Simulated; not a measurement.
TaCuN2:

```
Ta Cu N
1.0
     1.56800    0.90529    5.81267
    -1.56800    0.90529    5.81267
     0.00000   -1.81057    5.81267
Ta Cu N
1 1 2
Direct
  0.50000 0.50000 0.50000
  0.00000 0.00000 0.00000
  0.88100 0.88100 0.88100
  0.11900 0.11900 0.11900
```

Base run:

| Property | Result |
| --- | --- |
| Program | unnamed code |
| Functional | PBEsol |
| Potentials or basis | all-electron LAPW, scalar-relativistic |
| Cutoff | 414 eV |
| Density cutoff | 1658 eV |
| Basis error allowed | 0.002 eV/atom |
| k mesh | 10 × 10 × 10 |
| Occupations | fermi-dirac, width 0.05 eV |
| Spin | no spin polarisation |

Its results: band gap on the k mesh 0.94 eV, indirect (least direct gap 1.38 eV); pressure 17.3 GPa; largest force 6.382 eV/Å.

Task: The run is repeated on the same cell with these changes: functional from PBEsol to LDA. What comes out?

Result: Band gap on the k mesh 0.92 eV, indirect (least direct gap 1.37 eV); pressure 12.3 GPa; largest force 6.284 eV/Å.

LDA binds more tightly than PBEsol, so the same cell stands under less pressure.

Caveats: spin-orbit coupling is left out, which moves the levels of the heavy elements; forces of over 1 eV/Å show positions far from the minimum, so gaps and moduli don't describe the material at rest.

A k mesh can miss the band edges.

Not every run made on this cell is shown here.

Wall times with 4 atoms in the input: PBEsol band structure, 67 s; LDA band structure, 71 s. They ran on 2 threads of Arm Neoverse V2. Launch command: `dft run input.yaml --threads 2 --pin off --max-ram 8192MiB --backend cpu --events-out ev --progress --plain --runs-dir out`. The times give a sense of scale, and aren't a controlled comparison. The hosts were shared, and the program was a development build.
